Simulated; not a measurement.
HfS:

```
CELL_PARAMETERS angstrom
3.38520 0.00000 0.00000
-1.69260 2.93167 0.00000
0.00000 0.00000 3.42924
ATOMIC_POSITIONS crystal
Hf 0.00000 0.00000 0.00000
S 0.66667 0.33333 0.50000
```

The cell comes from a database or a generator and needn't be the stable form of this composition.

- Program: an electronic-structure code
- Task: relaxation of cell and atoms
- Functional: PBEsol0
- Potentials or basis: built-in PAW
- Cutoff: 420 eV (not typed: the program's choice for these potentials)
- k mesh: 5 × 5 × 4
- Occupations: fermi-dirac, width 0.05 eV
- Spin: no spin polarisation

At the start: volume 17.02 Å³/atom.

Problem. Where does the relaxation end?

Solution. It ends after 4 steps and the volume is 16.64 Å³/atom (-2.2 %); space group P-6m2 (No. 187, to 0.05 Å).

The path:
```
step  energy change (eV)  largest force (eV/Å)  volume (Å³)
   1              0.0000                0.0000        34.03
   2             -0.0092                0.0000        33.31
   3             -0.0093                0.0000        33.27
   4             -0.0089                0.0000        33.27
```

Final structure:
```
Hf S
1.0
     3.35679    0.00000    0.00000
    -1.67840    2.90707    0.00000
     0.00000    0.00000    3.40970
Hf S
1 1
Direct
  0.00000 0.00000 0.00000
  0.66667 0.33333 0.50000
```

Caveat: the k mesh is coarse (spacing up to 0.46 Å⁻¹), so the values aren't converged, least of all with exact exchange; the plane-wave basis is chosen anew once the cell has moved, so the energies of steps on either side of that aren't comparable; the PAW data sets come from PBE, with cores solved anew for the run's functional, which leaves a small shift of forces and pressure.

The PBEsol0 cell relaxation behind this (2 atoms in its input) took 73 s (wall time) on one NVIDIA H100 GPU, with 2 threads of AMD EPYC 7R13 (Zen 3). The host was shared with other jobs. The program was a development build.
